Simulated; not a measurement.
Relaxed lattice of ZrS$_{3}$ against the dispersion correction

Method: plane-wave DFT with PAW (420 eV, 500 eV for r²SCAN). Each run relaxes cell and atoms to zero pressure from this start:

```
Zr S
1.0
     5.17848    0.00000    0.00000
     0.00000    3.65162    0.00000
    -1.18822    0.00000    9.12082
Zr S
2 6
Direct
  0.28476 0.75000 0.65179
  0.71524 0.25000 0.34821
  0.87426 0.75000 0.17591
  0.12574 0.25000 0.82409
  0.23786 0.25000 0.44721
  0.76214 0.75000 0.55279
  0.52338 0.25000 0.82381
  0.47662 0.75000 0.17619
```

```
Γ-centred k-mesh : 6×8×4
occupation rule  : Gaussian smearing, 0.02 eV
spin treatment   : unpolarised
```

Lengths are those of the conventional cell, space group P2_1/m.

Q: Order by relaxed volume, smallest first.
A. PBE, D4
B. PBE, D3(BJ)+ATM
C. PBE, D3(BJ)
D. PBE, none
E. r2SCAN, none
F. r2SCAN, rVV10

A: C (20.27 Å³/atom), B (20.45 Å³/atom), A (20.57 Å³/atom), F (20.92 Å³/atom), E (21.69 Å³/atom), D (23.20 Å³/atom).

```
dispersion correction a (Å) b (Å) c (Å)  β (°) volume (Å³/atom) gap on mesh (eV)
            PBE, none  5.194  3.650  9.849  96.21             23.20              1.14
          PBE, D3(BJ)  5.085  3.610  8.900  97.04             20.27              1.03
      PBE, D3(BJ)+ATM  5.096  3.614  8.949  97.04             20.45              1.04
              PBE, D4  5.109  3.617  8.973  97.05             20.57              1.06
         r2SCAN, none  5.185  3.650  9.243  97.39             21.69              1.50
        r2SCAN, rVV10  5.148  3.637  9.013  97.35             20.92              1.45
```

Cost: 6 runs of about 52 core-minutes in all, on Intel Xeon Processor @ 2.50GHz (Skylake/Cascade Lake) (shared hosts).